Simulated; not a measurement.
The system is CuO (Tenorite).

```xyz
4
Lattice="2.3418 -1.7113 0.0000 2.3418 1.7113 0.0000 -0.8500 0.0000 5.0579" Properties=species:S:1:pos:R:3 pbc="T T T"
Cu    0.7459   -0.8557    2.5289
Cu    1.1709    0.8557    0.0000
O     1.7043    0.2793    3.7934
O     2.1293   -0.2793    1.2645
```

- Program: an electronic-structure code
- Task: relaxation of cell and atoms
- Functional: PBEsol
- Dispersion: D4
- Potentials or basis: built-in PAW
- Cutoff: 420 eV (not typed: the program's choice for these potentials)
- k mesh: 10 × 10 × 5
- Occupations: fermi-dirac, width 0.05 eV
- Spin: no spin polarisation

At the start: volume 10.13 Å³/atom.

Problem. Where does the relaxation end?

Solution. It ends after 24 steps and the volume is 10.51 Å³/atom (+3.7 %); space group P4_2/mmc (No. 131, to 0.05 Å).

Step by step:
| step | energy change (eV) | largest force (eV/Å) | volume (Å³) |
| --- | --- | --- | --- |
| 1 | 0.0000 | 0.3606 | 40.54 |
| 2 | -0.0254 | 0.2837 | 40.22 |
| 3 | -0.0592 | 0.0158 | 40.06 |
| 4 | -0.0666 | 0.0135 | 40.60 |
| 5 | -0.0707 | 0.0113 | 41.17 |
| 6 | -0.0731 | 0.0021 | 41.17 |
| 7 | -0.0736 | 0.0006 | 41.15 |
| 8 | -0.0927 | 0.0010 | 41.15 |
| 9 | -0.1019 | 0.0037 | 41.55 |
| 10 | -0.1021 | 0.0199 | 41.90 |
| 11 | -0.1031 | 0.0022 | 41.76 |
| 12 | -0.1030 | 0.0002 | 41.78 |
| 13 | -0.1125 | 0.0013 | 41.78 |
| 14 | -0.1153 | 0.0019 | 41.94 |
| 15 | -0.1153 | 0.0002 | 41.98 |
| 16 | -0.1153 | 0.0006 | 41.97 |
| 17 | -0.1178 | 0.0002 | 41.97 |
| 18 | -0.1184 | 0.0008 | 42.01 |
| 19 | -0.1184 | 0.0008 | 42.02 |
| 20 | -0.1190 | 0.0006 | 42.02 |
| 21 | -0.1191 | 0.0002 | 42.02 |
| 22 | -0.1191 | 0.0002 | 42.02 |
| 23 | -0.1191 | 0.0000 | 42.03 |
| 24 | -0.1191 | 0.0001 | 42.03 |

Final structure:
```
Cu O
1.0
     2.03069   -2.02908    0.15820
     2.03069    2.02908    0.15820
    -0.39541    0.00000    5.06883
Cu O
2 2
Cartesian
  0.8176 -1.0145 2.6135
  1.0153 1.0145 0.0791
  1.7341 0.0001 3.9598
  1.9318 -0.0001 1.4254
```

Caveat: the plane-wave basis is chosen anew once the cell has moved, so the energies of steps on either side of that aren't comparable; the pressure holds a Pulay correction of +0.7 GPa for the finite cutoff; the run has no spin polarisation; pairwise dispersion overbinds metals, which lowers pressure and volume; the PAW data sets come from PBE, with cores solved anew for the run's functional, which leaves a small shift of forces and pressure.

Cost: the PBEsol+D4 cell relaxation behind this (4 atoms in its input) took 2.3 min (wall time) on 2 threads of Arm Neoverse V2, with a peak memory of 0.43 GiB. Command: `dft run input.yaml --threads 2 --pin off --max-ram 5632MiB --backend cpu --events-out ev --progress --plain --runs-dir out`. The host was shared, and the program was a development build.
